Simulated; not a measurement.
Crystal: BW.

```
W B
1.0
     1.58091   -4.24112    0.00000
     1.58091    4.24112    0.00000
     0.00000    0.00000    3.09513
W B
2 2
Direct
  0.14461 0.85539 0.25000
  0.85539 0.14461 0.75000
  0.43898 0.56102 0.25000
  0.56102 0.43898 0.75000
```

The cell comes from a database or a generator and needn't be the stable form of this composition.

| Item | Value |
| --- | --- |
| Program | unnamed code |
| Task | relaxation of cell and atoms |
| Functional | PBEsol |
| Dispersion | D3(BJ)-ATM |
| Potentials or basis | built-in PAW |
| Cutoff | 420 eV (not typed: the program's choice for these potentials) |
| k mesh | 9 × 9 × 9 |
| Occupations | fermi-dirac, width 0.05 eV |
| Spin | no spin polarisation |

At the start: volume 10.38 Å³/atom.

How do energy, volume and symmetry change on relaxing?

It ends after 7 steps and the volume is 10.09 Å³/atom (-2.8 %); space group Cmcm (No. 63, to 0.05 Å).

The path:
```tsv
step	energy change (eV)	largest force (eV/Å)	volume (Å³)
1	0.0000	0.0394	41.50
2	-0.0367	0.0302	40.44
3	-0.0371	0.0112	40.37
4	-0.0371	0.0033	40.37
5	-0.0362	0.0030	40.37
6	-0.0362	0.0001	40.36
7	-0.0362	0.0001	40.36
```

Final structure:
```yaml
crystal:
  lattice:
    - [1.56550, -4.20373, 0.00000]
    - [1.56550, 4.20373, 0.00000]
    - [0.00000, 0.00000, 3.06659]
  atoms:
    - { symbol: W, position: [0.14493, 0.85507, 0.25000] }
    - { symbol: W, position: [0.85507, 0.14493, 0.75000] }
    - { symbol: B, position: [0.43855, 0.56145, 0.25000] }
    - { symbol: B, position: [0.56145, 0.43855, 0.75000] }
```

Caveat: the plane-wave basis is chosen anew once the cell has moved, so the energies of steps on either side of that aren't comparable; pairwise dispersion overbinds metals, which lowers pressure and volume; the PAW data sets come from PBE, with cores solved anew for the run's functional, which leaves a small shift of forces and pressure.

Run time: the run behind this (4 atoms in its input) took 31 s of wall time on 2 threads of Arm Neoverse V1, with a peak memory of 0.4 GiB. Launch command: `dft run input.yaml --threads 2 --pin off --max-ram 5632MiB --backend cpu --events-out ev --progress --plain --runs-dir out`. The host was shared, so the time is rough. The program was a development build.
